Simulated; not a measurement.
## How far is PAW off for YP?

```
Y P
1.0
     0.00000    2.77438    2.83100
     2.77438    0.00000    2.83100
     2.77438    2.77438    0.00000
Y P
1 1
Cartesian
  2.7744 2.7744 2.8310
  0.0000 0.0000 0.0000
```

Atom numbers follow the list: Y1, P2.

Conventional cell: a = 3.924 Å, b = 3.924 Å, c = 5.662 Å, α = 90.00°, β = 90.00°, γ = 90.00°. Y (atom 1) is surrounded by 6 P at 2.77 to 2.83 Å. P (atom 2) is surrounded by 6 Y at 2.77 to 2.83 Å.

The cell is COD entry 1537922, as deposited and not checked against the literature; nothing was relaxed. The listed cell was then made from it by scaling, straining or moving an atom.

Methods: DFT, PBE, PAW with the program's default frozen-core files, scalar-relativistic; DFT, PBE, all-electron PAW with datasets made for the crystal, scalar-relativistic; DFT, PBE, all-electron LAPW, scalar-relativistic.

For PAW: a Γ-centred 11×11×11 k mesh, Fermi–Dirac smearing of 0.05 eV, cutoff 420 eV, no spin polarisation. The crystal-made all-electron datasets (AE datasets) take a cutoff of 220 eV at this cell. LAPW targets a basis error of 1 meV/atom. The runs share mesh, smearing and spin set-up. Plane-wave (PAW) pressures include the program's estimate of the Pulay term.

Stress and pressure are positive in compression.

The change that made this cell: x and y strained by -2 %, z held.

No spin–orbit coupling: at heavy atoms the gradients can be off by tens of per cent for that reason.

In a metal, gradients converge slowly with the k mesh: the values move by tens of per cent from one mesh to another, at times in sign, so only the comparison on one mesh counts.

| quantity | PAW | AE datasets | LAPW |
| --- | --- | --- | --- |
| pressure (GPa) | 4.28 | 4.27 | 4.27 |
| stress xx (GPa) | 5.63 | 5.62 | 5.62 |
| stress zz (GPa) | 1.59 | 1.58 | 1.58 |
| field gradient Vzz at Y1 (10²¹ V/m²) | 2.11 | 2.07 | – |
| field gradient Vzz at P2 (10²¹ V/m²) | 0.69 | 0.69 | – |

Time and hardware: 3 timed runs behind this (inputs of 2 atoms) needed 6.2 to 21 s of wall time each, on one thread (processor not recorded). The program was a development build.
